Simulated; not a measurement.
Crystal: YHSe.

```
CELL_PARAMETERS angstrom
3.84093 0.00000 0.00000
-1.92047 3.32634 0.00000
0.00000 0.00000 3.91555
ATOMIC_POSITIONS crystal
Y 0.00000 0.00000 0.00000
Se 0.66667 0.33333 0.50000
H 0.33333 0.66667 0.00000
```

The cell comes from a database or a generator and needn't be the stable form of this composition.

Program: an electronic-structure code. Alike in all runs: potentials or basis built-in PAW; no spin polarisation; cell as given.

Problem. Order these runs on this cell by their pressure, lowest first.
A. level r2SCAN+rVV10+U; U Y d U = 8 eV; k mesh 8 × 8 × 7; cutoff (eV) 500; smearing tetrahedron; hubbard projectors ortho-atomic (the default); double counting fll (the default)
B. level LDA; k mesh 5 × 5 × 4; cutoff (eV) 420; smearing fermi-dirac 0.05 eV; points for each segment of the path 14
C. level PBEsol; k mesh 5 × 5 × 4; cutoff (eV) 420; smearing fermi-dirac 0.05 eV; points for each segment of the path 14
D. level r2SCAN; k mesh 5 × 5 × 4; cutoff (eV) 500; smearing fermi-dirac 0.05 eV; points for each segment of the path 14

Solution. B (-5.5 GPa), C (-3.3 GPa), D (0.0 GPa), A (12.2 GPa).

Caveats: the PAW data sets come from PBE, with cores solved anew for the run's functional, which leaves a small shift of forces and pressure.

Not every run made on this cell is shown here.

Cost: 4 timed runs behind this (inputs of 3 atoms) needed 3.9 to 8 s of wall time each, on 2 threads of Arm Neoverse V1 or Arm Neoverse V2. For example: PBEsol band structure, 3.9 s; LDA band structure, 5.8 s; r2SCAN band structure, 8 s. The times give a sense of scale, and aren't a controlled comparison. The hosts were shared, and the program was a development build.
